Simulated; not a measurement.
ThIn3, 4 atoms in the cell. Symmetry: Pm-3m, No. 221, cubic system. Conventional cell: a = 4.960 Å, b = 4.960 Å, c = 4.960 Å, α = 90.00°, β = 90.00°, γ = 90.00°. Th (site symmetry m-3m) is surrounded by 12 In at 3.51 Å. In (site symmetry 4/mmm) has 4 Th at 3.51 Å and 8 In at 3.51 Å as nearest neighbours. 

| Item | Value |
| --- | --- |
| Program | unnamed code |
| Task | single point |
| Functional | r2SCAN |
| Dispersion | rVV10 |
| Potentials or basis | NC with PseudoDojo stringent (PBE files) |
| Cutoff | 1660 eV |
| Density cutoff | 6640 eV |
| k mesh | 6 × 6 × 6 |
| Occupations | tetrahedron |
| Spin | no spin polarisation |
| Hubbard terms | Th f U = 4 eV |
| Hubbard projectors | ortho-atomic |
| Double counting | amf |

Potentials or basis: NC with PseudoDojo stringent (PBE files).

Run with:

```bash
$ dft run input.yaml --threads 2 --pin off --max-ram 5120MiB --backend cpu --events-out ev --progress --plain --runs-dir out
```

Hardware: 2 threads of Arm Neoverse V2, with other jobs on the host.

Estimate the wall time of this run.

Run time: 78 s on 2 threads of Arm Neoverse V2, on a shared host, peak memory 3.1 GiB. Counts: scf iterations 10, plane waves 18805, k points 20, bands 57.
